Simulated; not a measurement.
**ScRu (Pm-3m)**

Theory: DFT r2SCAN, scalar-relativistic, plane waves, PAW.

Cutoff 500 eV; k points 14×14×14 on the computed 2-atom cell (Γ-centred); Gaussian smearing, width 0.10 eV; no spin polarisation.

The structure is relaxed at this level of theory with its symmetry kept. Whether it is the stable form of this composition wasn't checked.

```
Sc Ru
1.0
     3.19363    0.00000    0.00000
     0.00000    3.19363    0.00000
     0.00000    0.00000    3.19363
Sc Ru
1 1
Direct
  0.50000 0.50000 0.50000
  0.00000 0.00000 0.00000
```

* Space group: Pm-3m (No. 221)
* Volume per atom: 16.29 Å³
* Generalised Kohn–Sham band gap: none (metal)
* Density of states at the Fermi level: 1.39 states/eV per cell
* Löwdin character within 0.5 eV of the Fermi level: Ru 4d 55 %, Sc 3d 26 %, Sc 4s 9 %, unprojected 6 %
* Bulk modulus: 151 GPa
* Its pressure derivative: 4.1
* Bader charges (e): Sc (1 in the cell) 1.48, Ru (1 in the cell) -1.48

Wall-clock times with 2 atoms in the input, where recorded: r2SCAN single point (5 runs), 8.7 to 31 s each; r2SCAN cell relaxation, 39 s. They ran on one thread (processor not recorded). Each time covers all that its run computed. The program was a development build.
